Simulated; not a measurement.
**LiHF$_{2}$: a vibration from a frozen displacement**

Method: DFT LDA, scalar-relativistic, plane waves, PAW. Settings: plane waves to 420 eV, k-mesh 9×9×9 (Γ-centred), Gaussian smearing 0.05 eV. No spin polarisation. Energies are free energies at this smearing, counted from the undisturbed cell; pressure is positive in compression.

Zero of the scan (relaxed at this level; it needn't be the usual structure):

```
CELL_PARAMETERS angstrom
1.44279 0.83299 4.32961
-1.44279 0.83299 4.32961
0.00000 -1.66599 4.32961
ATOMIC_POSITIONS crystal
Li 0.00000 0.00000 0.00000
H 0.50000 0.50000 0.50000
F 0.41251 0.41251 0.41251
F 0.58749 0.58749 0.58749
```

Every Li atom is moved by x along the Cartesian unit vector (0.000, 0.000, 1.000); the cell and all other atoms stay fixed. The cell's volume is 31.22 Å³; the moved atoms weigh 6.940 u together and the others 39.005 u. Some rows repeat others by symmetry and weren't run.

| x (Å) | ΔE (meV/cell) | total force on the moved atoms along the move (eV/Å) | pressure (GPa) |
| --- | --- | --- | --- |
| -0.2000 | 90.18 | 0.8893 | 0.8400 |
| -0.1750 | 69.27 | 0.7833 | 0.6373 |
| -0.1500 | 51.03 | 0.6752 | 0.4599 |
| -0.1250 | 35.52 | 0.5653 | 0.3085 |
| -0.1000 | 22.78 | 0.4540 | 0.1839 |
| -0.0750 | 12.83 | 0.3415 | 0.0864 |
| -0.0500 | 5.71 | 0.2282 | 0.0166 |
| -0.0250 | 1.43 | 0.1142 | -0.0254 |
| 0.0000 | 0.00 | 0.0000 | -0.0393 |
| 0.0250 | 1.43 | -0.1142 | -0.0254 |
| 0.0500 | 5.71 | -0.2282 | 0.0166 |
| 0.0750 | 12.83 | -0.3415 | 0.0864 |
| 0.1000 | 22.78 | -0.4540 | 0.1839 |
| 0.1250 | 35.52 | -0.5653 | 0.3085 |
| 0.1500 | 51.03 | -0.6752 | 0.4599 |
| 0.1750 | 69.27 | -0.7833 | 0.6373 |
| 0.2000 | 90.18 | -0.8893 | 0.8400 |

What frequency belongs to this motion?

The force constant is k = −dF/dx = 4.568 eV/Å², from the parabola through x = -0.0250, 0 and 0.0250. In every cell the moved atoms swing against the rest, so the mass is μ = m₁m₂/(m₁ + m₂) = 5.892 u, and ν̃ = 521.5 cm⁻¹ × √(|k|/μ) = 459 cm⁻¹. The pattern needn't be a normal mode: ν̃² is then a weighted mean of the squared nonzero frequencies at the zone centre of this cell, taken without macroscopic field, so it lies between the lowest and the highest of them.

How far does the harmonic law reach?

At x = -0.200 Å, kx²/2 = 91.36 meV against the computed 90.18 meV (-1.3 %): the well is still close to harmonic there.

The pressure changes with x². What does that say about the frequency under compression?

With E = k(V)x²/2, k ∝ V^(−2γ) and x scaling with the cell as V^(1/3), P − P0 = −∂E/∂V = (2γ − 2/3) ΔE/V. At x = 0.0500 Å, V(P − P0) = 31.22 × 0.05588 / 160.2 eV = 10.89 meV and ΔE = 5.71 meV, so γ = 1/3 + V(P − P0)/(2ΔE) = 1.29. This is the Grüneisen parameter of the motion under uniform scaling of the cell: shrinking the cell evenly by 1 % in volume raises the frequency by about 1.29 %.

Run times: 9 of the runs behind this (LDA single point; inputs of 4 atoms) needed 2.1 to 4 s of wall time each (median 3.6 s), on one thread (processor not recorded). The program was a development build.
